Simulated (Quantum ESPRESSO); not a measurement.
## CrB2 in Quantum ESPRESSO: the effect of Hubbard term

CrB2:

```xyz
3
Lattice="2.9700 0.0000 0.0000 -1.4850 2.5721 0.0000 0.0000 0.0000 3.0700" Properties=species:S:1:pos:R:3 pbc="T T T"
Cr    0.0000    0.0000    0.0000
B     1.4850    0.8574    1.5350
B     0.0000    1.7147    1.5350
```

Alike in all runs:

```yaml
Program: Quantum ESPRESSO 7.5
Task: single point
Functional: PBEsol
Potentials_or_basis: GBRV 1.5 PBEsol
Cutoff: 612 eV
Density_cutoff: 4898 eV
k_mesh: 10 × 10 × 9
Occupations: fermi-dirac, width 0.05 eV
Spin: collinear spin, ferromagnetic start
Starting_moments: "[3.0, 0.0, 0.0] μB"
Hubbard_projectors: ortho-atomic
Mixing_beta: 0.3
Most_SCF_iterations: 120
SCF_threshold: 6e-10 Ry
```

```csv
Hubbard term,pressure (GPa),moment (μB)
none,-10.7,1.23
Cr d U = 1 eV,-3.6,1.89
Cr d U = 2 eV,?,?
Cr d U = 3 eV,6.5,2.35
Cr d U = 4 eV,12.2,2.55
Cr d U = 5 eV,18.0,2.72
Cr d U = 6 eV,24.3,2.91
Cr d U = 8 eV,34.6,3.19
```

What does the run with Hubbard term Cr d U = 2 eV give?

Pressure 2.0 GPa; moment 2.18 μB.

Worked out: A parabola through the other rows of the pressure, of slope 5.69 GPa per eV there, gives 1.2 GPa, against the run's 2.0. A parabola through the other rows of the moment, of slope 0.304 μB per eV there, gives 2.04 μB, against the run's 2.18.

Caveats: a cell with one magnetic atom can't hold antiferromagnetic order, which such compounds often take; the U is typed as a test and isn't derived for this compound (some runs); the pressure on the cell as given is tens of GPa (some runs).

Wall-clock times with 3 atoms in the input: PBEsol single point, 22 s; PBEsol+U single point (7 runs), 21 to 27 s each. They ran on 2 MPI ranks of Arm Neoverse V1. This isn't a like-for-like benchmark. The hosts were shared with other jobs.
